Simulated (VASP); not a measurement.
The system is FePt3 (Isoferroplatinum).

```
Pt Fe
1.0
     3.86400    0.00000    0.00000
     0.00000    3.86400    0.00000
     0.00000    0.00000    3.86400
Pt Fe
3 1
Direct
  0.50000 0.50000 0.00000
  0.50000 0.00000 0.50000
  0.00000 0.50000 0.50000
  0.00000 0.00000 0.00000
```

```yaml
Program: VASP 6.6.1
Task: single point
Functional: PBE
Potentials_or_basis: VASP PAW PBE potentials, release 64 (Pt, Fe)
Cutoff: 520 eV
k_mesh: 7 × 7 × 7
Occupations: fermi-dirac, width 0.05 eV
Spin: collinear spin, ferromagnetic start
Starting_moments: "[0.0, 0.0, 0.0, 3.0] μB"
```

On this cell: pressure 8.7 GPa; largest force zero by symmetry; net moment 4.25 μB per cell; site moments Pt +0.34; Fe +3.19 μB; band gap on the k mesh none (metal or under the smearing width).

The same run follows on a disturbed copy (atoms moved at random, drawn with an rms of 0.05 Å):

```
Pt Fe
1.0
     3.86400    0.00000    0.00000
     0.00000    3.86400    0.00000
     0.00000    0.00000    3.86400
Pt Fe
3 1
Direct
  0.49471 0.49685 0.99871
  0.50939 0.99898 0.49628
  0.00408 0.51087 0.49770
  0.99107 0.00424 0.99403
```

Problem. What changes?

Solution. The energy (extrapolated to zero smearing) moves by +5.7 meV/atom; pressure 9.0 GPa; largest force 0.441 eV/Å; net moment 4.26 μB per cell; site moments Pt +0.34; Fe +3.19 μB; band gap on the k mesh none (metal or under the smearing width).

Forces in eV/Å, atoms in the order of the input:
```
Pt   0.196  0.084 -0.111
Pt  -0.304  0.316  0.046
Pt  -0.131 -0.391  0.000
Fe   0.238 -0.009  0.065
```

Stress tensor (GPa, compression positive):
```
 9.18 -0.23  0.03
-0.23  8.92  0.00
 0.03  0.00  8.98
```

Time and hardware: of two timed runs behind this (PBE single point; inputs of 4 atoms), the shorter took 3 min of wall time and the longer 28 min, on one MPI rank of AMD EPYC 7R43 (Zen 3). Launch command: `mpirun -np 1 vasp_std > vasp.out`. The hosts were shared with other jobs, which can slow a run.
